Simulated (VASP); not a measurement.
# CeO2 (Fm-3m) in VASP: reference runs, part 2 of 2

VASP 6.6.1.

## (3) Single point, PBE, collinear spin, ferromagnetic start (atoms moved at random, drawn with an rms of 0.05 Å)

File INCAR:

```
SYSTEM = CeO2
  PREC = Accurate
  ENCUT = 520
  EDIFF = 1E-7
  ISMEAR = -1
  SIGMA = 0.05
  LREAL = .FALSE.
  LASPH = .TRUE.
  NELM = 150
  ALGO = Normal
  ISIF = 2
  LWAVE = .FALSE.
  LCHARG = .FALSE.
  ISPIN = 2
  MAGMOM = 1 0 0
  LORBIT = 11
  LMAXMIX = 6
  GGA = PE
  NBANDS = 23
```

File KPOINTS:

```
Automatic mesh
0
G
  9 9 9
  0 0 0
```

File POSCAR:

```
CeO2
1.0
    0.0000000000      2.7036500000      2.7036500000
    2.7036500000      0.0000000000      2.7036500000
    2.7036500000      2.7036500000      0.0000000000
Ce O
1 2
Direct
   -0.0233390000     -0.0214160000      0.0294600000
    0.7567990000      0.7476390000      0.7548400000
    0.2499650000      0.2435270000      0.2532460000
```

Potentials or basis: VASP PAW PBE potentials, release 64 (Ce, O).

Run with:

```sh
$ cat potpaw_PBE.64/Ce/POTCAR potpaw_PBE.64/O/POTCAR > POTCAR
$ mpirun -np 1 vasp_std > vasp.out
```

OUTCAR:

```text
SYSTEM = CeO2
   PREC = Accurate
   ENCUT = 520
   EDIFF = 1E-7
   ISMEAR = -1
   LREAL = .FALSE.
   LASPH = .TRUE.
   NELM = 150
   ISIF = 2
   ISPIN = 2
   LORBIT = 11
   GGA = PE

 ion  position               nearest neighbor table
   1  0.977  0.979  0.029-   2 2.27   2 2.27   3 2.27   3 2.30   3 2.38   2 2.40   3 2.42   2 2.44

   2  0.757  0.748  0.755-   1 2.27   1 2.27   1 2.40   1 2.44
   3  0.250  0.244  0.253-   1 2.27   1 2.30   1 2.38   1 2.42

  LATTYP: Found a face centered cubic cell.
 ALAT       =     5.4073000000

  Lattice vectors:

 A1 = (   0.0000000000,   2.7036500000,   2.7036500000)
 A2 = (   2.7036500000,   0.0000000000,   2.7036500000)
 A3 = (   2.7036500000,   2.7036500000,   0.0000000000)

Analysis of symmetry for initial positions (statically):
=====================================================================
[... 1451 lines left out ...]
 [... further k-points ...]

------------------------ aborting loop because EDIFF is reached ----------------------------------------

  FORCE on cell =-STRESS in cart. coord.  units (eV):
  Direction    XX          YY          ZZ          XY          YZ          ZX
  --------------------------------------------------------------------------------------
  -------------------------------------------------------------------------------------
  Total        1.7478678      1.7552089      1.6405484      0.0704833      0.0346711      0.0239117
  in kB       70.8496570     71.1472303     66.4994761      2.8570343      1.4053901      0.9692602
  external PRESSURE =      69.4987878 kB  Pullay stress =       0.0000000 kB

 VOLUME and BASIS-vectors are now :
 -----------------------------------------------------------------------------
  energy-cutoff  :      520.00
  volume of cell :       39.53
      direct lattice vectors                 reciprocal lattice vectors
     0.000000000  2.703650000  2.703650000    -0.184935180  0.184935180  0.184935180
     2.703650000  0.000000000  2.703650000     0.184935180 -0.184935180  0.184935180
     2.703650000  2.703650000  0.000000000     0.184935180  0.184935180 -0.184935180

 POSITION                                       TOTAL-FORCE (eV/Angst)
 -----------------------------------------------------------------------------------
      2.72540      2.72020      5.28630        -0.147394      0.039324      0.905498
      4.06218      4.08694      4.06747        -0.019615     -0.123200     -0.619988
      1.34310      1.36051      1.33423         0.167009      0.083876     -0.285510
 -----------------------------------------------------------------------------------
    total drift:                               -0.000113      0.000236     -0.000122

  FREE ENERGIE OF THE ION-ELECTRON SYSTEM (eV)
  ---------------------------------------------------
  free  energy   TOTEN  =       -26.1462724654 eV

  energy  without entropy=      -26.1462724645  energy(sigma->0) =      -26.14627246

 total charge

# of ion       s       p       d       f       tot
--------------------------------------------------
    1        2.024   5.809   0.916   0.971   9.719
    2        1.578   3.447   0.000   0.000   5.025
    3        1.578   3.446   0.000   0.000   5.024
--------------------------------------------------
tot          5.180  12.702   0.916   0.971  19.768

 magnetization (x)

# of ion       s       p       d       f       tot
--------------------------------------------------
    1        0.000   0.000   0.000  -0.000   0.000
    2        0.000   0.000   0.000   0.000   0.000
    3        0.000  -0.000   0.000   0.000  -0.000
--------------------------------------------------
tot          0.000   0.000   0.000  -0.000   0.000
```

stdout:

```text
POSCAR found type information on POSCAR CeO
 POSCAR found :  2 types and       3 ions
 scaLAPACK will be used
 LDA part: xc-table for (Slater+PW92), standard interpolation
 POSCAR, INCAR and KPOINTS ok, starting setup
 FFT: planning ... GRIDC
 FFT: planning ... GRID_SOFT
 FFT: planning ... GRID
 WAVECAR not read
 entering main loop
```

Hardware: 1 thread of AMD EPYC 9R45 (Zen 5), shared host.

What came out:

| Property | Result |
| --- | --- |
| Free energy | -26.1463 eV |
| Pressure | 6.9 GPa |
| Largest force | 0.918 eV/Å |
| Band gap on the k mesh | 2.03 eV, indirect (least direct gap 2.07 eV) |
| Net moment | 0.00 μB per cell |
| Valence electrons inside the program's atomic spheres | Ce 9.72; O 5.03, 5.02 |

Forces on the atoms (eV/Å):
```
Ce  -0.147  0.039  0.905
O   -0.020 -0.123 -0.620
O    0.167  0.084 -0.286
```

Stress tensor (GPa, compression positive):
```
7.08 0.29 0.10
0.29 7.11 0.14
0.10 0.14 6.65
```

Levels at points of the mesh, in eV from the valence-band top:
Spin up:
| k point | band 9 | band 10 | band 11 | band 12 | band 13 | band 14 | band 15 | band 16 |
| --- | --- | --- | --- | --- | --- | --- | --- | --- |
| (0.00, 0.00, 0.00) | -3.78 | -0.66 | -0.64 | -0.57 | 2.32 | 2.34 | 2.34 | 2.58 |
Spin down:
```csv
k point,band 8,band 9,band 10,band 11,band 12,band 13,band 14,band 15,band 16,band 17
"(0.00, 0.00, 0.00)",-3.81,-3.78,-0.66,-0.64,-0.57,2.32,2.34,2.34,2.58,2.87
```

Caveat: the magnetic or orbital state may not be the lowest; spin-orbit coupling is left out, which moves the levels of the heavy elements; an odd mesh through Γ misses points on the zone boundary, where band edges often lie; without U or exact exchange the f levels are misplaced, which can shift volumes.
